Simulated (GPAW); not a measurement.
Set up this calculation in GPAW 26.7.0, as an ASE script.

| Item | Value |
| --- | --- |
| Task | relaxation of cell and atoms |
| Functional | M06-L |
| Potentials or basis | GPAW PAW data sets (gpaw-data 1.2.1) |
| Cutoff | 600 eV |
| Basis | pw |
| k mesh | 6 × 6 × 3 |
| Occupations | fermi-dirac, width 0.05 eV |
| Spin | no spin polarisation |
| Maxiter | 150 |
| Optimizer | BFGS |
| Fmax | 0.02 eV/Å |
| Max steps | 40 |
| Convergence | density=1e-06 energy=1e-06 eigenstates=1e-10 |

The structure of GaAs lies in GaAs.cif:

```cif
data_GaAs
_cell_length_a 3.99359044
_cell_length_b 3.99359044
_cell_length_c 6.58610919
_cell_angle_alpha 90.00000000
_cell_angle_beta 90.00000000
_cell_angle_gamma 120.00000000
_space_group_name_H-M_alt 'P6_3mc'
_space_group_name_Hall 'P 6c -2c'
_space_group_IT_number 186
loop_
_space_group_symop_operation_xyz
'x,y,z'
'x-y,x,z+1/2'
'-y,x-y,z'
'-x,-y,z+1/2'
'-x+y,-x,z'
'y,-x+y,z+1/2'
'y,x,z+1/2'
'x,x-y,z'
'x-y,-y,z+1/2'
'-y,-x,z'
'-x,-x+y,z+1/2'
'-x+y,y,z'
loop_
_atom_site_label
_atom_site_type_symbol
_atom_site_symmetry_multiplicity
_atom_site_Wyckoff_symbol
_atom_site_fract_x
_atom_site_fract_y
_atom_site_fract_z
_atom_site_occupancy
As1 As 2 b 0.6666666667 0.3333333333 0.8740159000 1
Ga1 Ga 2 b 0.6666666667 0.3333333333 0.4999841000 1
```

Measurements of this composition are mostly on another form, of space group No. 216.

The input as run:

run.py

```python
from ase.filters import FrechetCellFilter
from ase.io import read, write
from ase.optimize import BFGS
from gpaw import GPAW, PW

atoms = read('GaAs.cif')

calc = GPAW(mode=PW(600),
            xc='M06-L',
            kpts={'size': (6, 6, 3), 'gamma': True},
            occupations={'name': 'fermi-dirac', 'width': 0.05},
            nbands=18,
            convergence={'density': 1e-06, 'energy': 1e-06, 'eigenstates': 1e-10},
            maxiter=150,
            txt='gpaw.txt')
atoms.calc = calc
opt = BFGS(FrechetCellFilter(atoms), trajectory='relax.traj', logfile='-')
done = opt.run(fmax=0.02, steps=40)
calc.write('gs.gpw')
write('result.traj', atoms)
print('Converged:', done)
print('Cell:', atoms.cell.cellpar().round(4))
print('Volume:', round(atoms.get_volume(), 4))
print(atoms.get_scaled_positions().round(5))
```

Potentials or basis: GPAW PAW data sets (gpaw-data 1.2.1), pw.

Run with:

```console
$ OMP_NUM_THREADS=1 python run.py
```

It gave:

```yaml
Relaxed_volume: 23.84 Å³/atom
Relaxed_cell: a = 4.056 Å, b = 4.056 Å, c = 6.694 Å, α = 90.00°, β = 90.00°, γ = 120.00°
Space_group_after_relaxing_to_0.05_Å: P6_3mc (No. 186)
Energy_gained_by_relaxing: 12.3 meV/atom
Ionic_steps: 5
Pressure_after_relaxing: 0.0 GPa
Largest_force_after_relaxing: 0.019 eV/Å
Band_gap_on_the_k_mesh: 0.62 eV, direct
```

Caveat: the real-space grid changes only in steps as the cell moves; the PAW data sets were made with another functional, which shifts forces and pressure a little.

Wall time 12 min on 1 thread of Arm Neoverse V2, with other jobs on the host, peak memory 0.53 GiB.
